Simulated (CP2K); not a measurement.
Wanted: the native input for a CP2K 2026.2 run.

```
Task                                   : band structure
Functional                             : PBEsol
Potentials or basis                    : GTH_POTENTIALS Ni GTH-PBE-q18; POTENTIAL_UZH O GTH-PBE-q6; TZVP-MOLOPT-SR-GTH, TZVP-MOLOPT-PBE-GTH basis
Density cutoff                         : 8163 eV
k mesh                                 : 11 × 11 × 6
Occupations                            : fermi-dirac, width 0.01 eV
Spin                                   : collinear spin, ferromagnetic start
Starting moments                       : [1.0, 0.0, 0.0] μB
SCF solver                             : diagonalisation with k points
Quickstep method                       : GPW
EPS_DEFAULT                            : 1.0E-9
EPS_SCF                                : 1.0E-6
MAX_SCF                                : 150
SCF_GUESS                              : ATOMIC
k points reduced by the point group    : yes
Mesh centred on Gamma                  : yes
CHOLESKY                               : OFF
EPS_EIGVAL                             : 1.0E-7
MIXING METHOD                          : PULAY_MIXING
MIXING ALPHA                           : 0.4
NBUFFER                                : 6
NGRIDS                                 : 4
Basis sets                             : Ni TZVP-MOLOPT-SR-GTH-q18, O TZVP-MOLOPT-PBE-GTH-q6
Potentials                             : Ni GTH-PBE-q18 of GTH_POTENTIALS, O GTH-PBE-q6 of POTENTIAL_UZH
MULTIPLICITY of the start              : 3
ADDED_MOS                              : [15, 17]
Points a segment of the path (NPOINTS) : 6
Bands added on the path                : 6
REL_CUTOFF (Ry)                        : 60 Ry
MIXING BETA (1/bohr)                   : 1.5 1/bohr
CUTOFF of the grids                    : 600 Ry
```

NiO2:

```
CELL_PARAMETERS angstrom
2.79878 0.00000 0.00000
-1.39939 2.42382 0.00000
0.00000 0.00000 4.61827
ATOMIC_POSITIONS crystal
Ni 0.00000 0.00000 0.50000
O 0.33333 0.66667 0.29396
O 0.66667 0.33333 0.70604
```

The cell comes from a database or a generator and needn't be the stable form of this composition.

The input as run:

nio2_bands.inp

```
&GLOBAL
  PROJECT nio2_bands
  RUN_TYPE ENERGY_FORCE
  PRINT_LEVEL LOW
&END GLOBAL
&FORCE_EVAL
  METHOD QS
  STRESS_TENSOR ANALYTICAL
  &DFT
    BASIS_SET_FILE_NAME BASIS_MOLOPT_UCL
    BASIS_SET_FILE_NAME BASIS_MOLOPT_UZH
    POTENTIAL_FILE_NAME GTH_POTENTIALS
    UKS T
    MULTIPLICITY 3
    &MGRID
      CUTOFF 600
      REL_CUTOFF 60
      NGRIDS 4
    &END MGRID
    &QS
      METHOD GPW
      EPS_DEFAULT 1.0E-9
    &END QS
    &KPOINTS
      SCHEME MONKHORST-PACK 11 11 6
      GAMMA_CENTERED T
      SYMMETRY T
      SYMMETRY_BACKEND SPGLIB
    &END KPOINTS
    &SCF
      SCF_GUESS ATOMIC
      EPS_SCF 1.0E-6
      MAX_SCF 150
      ADDED_MOS 15 17
      CHOLESKY OFF
      EPS_EIGVAL 1.0E-7
      &DIAGONALIZATION ON
        ALGORITHM STANDARD
      &END DIAGONALIZATION
      &MIXING ON
        METHOD PULAY_MIXING
        ALPHA 0.4
        BETA 1.5
        NBUFFER 6
      &END MIXING
      &SMEAR ON
        METHOD FERMI_DIRAC
        ELECTRONIC_TEMPERATURE [K] 116.045
      &END SMEAR
    &END SCF
    &XC
      &XC_FUNCTIONAL
        &PBE
          PARAMETRIZATION PBESOL
        &END PBE
      &END XC_FUNCTIONAL
    &END XC
    &PRINT
      &KPOINTS ON
      &END KPOINTS
      &MULLIKEN ON
      &END MULLIKEN
      &MO ON
        ENERGIES T
        OCCUPATION_NUMBERS T
        &EACH
          QS_SCF 0
        &END EACH
        ADD_LAST NUMERIC
      &END MO
      &BAND_STRUCTURE
        FILE_NAME bands.bs
        ADDED_MOS 6
        &KPOINT_SET
          UNITS B_VECTOR
          NPOINTS 6
          SPECIAL_POINT GAMMA 0.00000000 0.00000000 0.00000000
          SPECIAL_POINT M 0.50000000 0.00000000 0.00000000
          SPECIAL_POINT K 0.33333333 0.33333333 0.00000000
          SPECIAL_POINT GAMMA 0.00000000 0.00000000 0.00000000
          SPECIAL_POINT A 0.00000000 0.00000000 0.50000000
          SPECIAL_POINT L 0.50000000 0.00000000 0.50000000
          SPECIAL_POINT H 0.33333333 0.33333333 0.50000000
          SPECIAL_POINT A 0.00000000 0.00000000 0.50000000
        &END KPOINT_SET
        &KPOINT_SET
          UNITS B_VECTOR
          NPOINTS 6
          SPECIAL_POINT L 0.50000000 0.00000000 0.50000000
          SPECIAL_POINT M 0.50000000 0.00000000 0.00000000
        &END KPOINT_SET
        &KPOINT_SET
          UNITS B_VECTOR
          NPOINTS 6
          SPECIAL_POINT K 0.33333333 0.33333333 0.00000000
          SPECIAL_POINT H 0.33333333 0.33333333 0.50000000
        &END KPOINT_SET
      &END BAND_STRUCTURE
    &END PRINT
  &END DFT
  &SUBSYS
    &CELL
      ABC 2.7987818650 2.7987818651 4.6182730000
      ALPHA_BETA_GAMMA 90.0000000000 90.0000000000 119.9999999994
      PERIODIC XYZ
    &END CELL
    &COORD
      Ni  0.0000000000 0.0000000000 2.3091365000
      O   -0.0000000001 1.6158774633 1.3575921494
      O   1.3993909326 0.8079387315 3.2606808506
    &END COORD
    &KIND Ni
      BASIS_SET TZVP-MOLOPT-SR-GTH-q18
      POTENTIAL GTH-PBE-q18
      MAGNETIZATION 1.0
    &END KIND
    &KIND O
      BASIS_SET TZVP-MOLOPT-PBE-GTH-q6
      POTENTIAL GTH-PBE-q6
      POTENTIAL_FILE_NAME POTENTIAL_UZH
    &END KIND
    &PRINT
      &ATOMIC_COORDINATES ON
      &END ATOMIC_COORDINATES
      &CELL ON
      &END CELL
    &END PRINT
  &END SUBSYS
  &PRINT
    &FORCES ON
    &END FORCES
    &STRESS_TENSOR ON
    &END STRESS_TENSOR
  &END PRINT
&END FORCE_EVAL
```

Potentials or basis: GTH_POTENTIALS Ni GTH-PBE-q18; POTENTIAL_UZH O GTH-PBE-q6; TZVP-MOLOPT-SR-GTH, TZVP-MOLOPT-PBE-GTH basis.

The run is started by

```console
$ OMP_NUM_THREADS=1 cp2k.psmp -i nio2_bands.inp -o nio2_bands.out
```

Results of the run:

* Pressure: -3.0 GPa
* Largest force: 0.234 eV/Å
* Net moment: 0.00 μB per cell
* Absolute moment: 0.00 μB per cell
* Mulliken charges: Ni +0.45; O -0.22 e

Caveat: Mulliken charges move with the basis; the potentials were made for another functional, which shifts forces and pressure; the basis of atomic orbitals isn't converged, which shifts pressures, moduli and gaps.

It took 2.4 min on 1 thread of Intel(R) Xeon(R) Platinum 8488C (Sapphire Rapids) (shared host), peak memory 0.48 GiB.
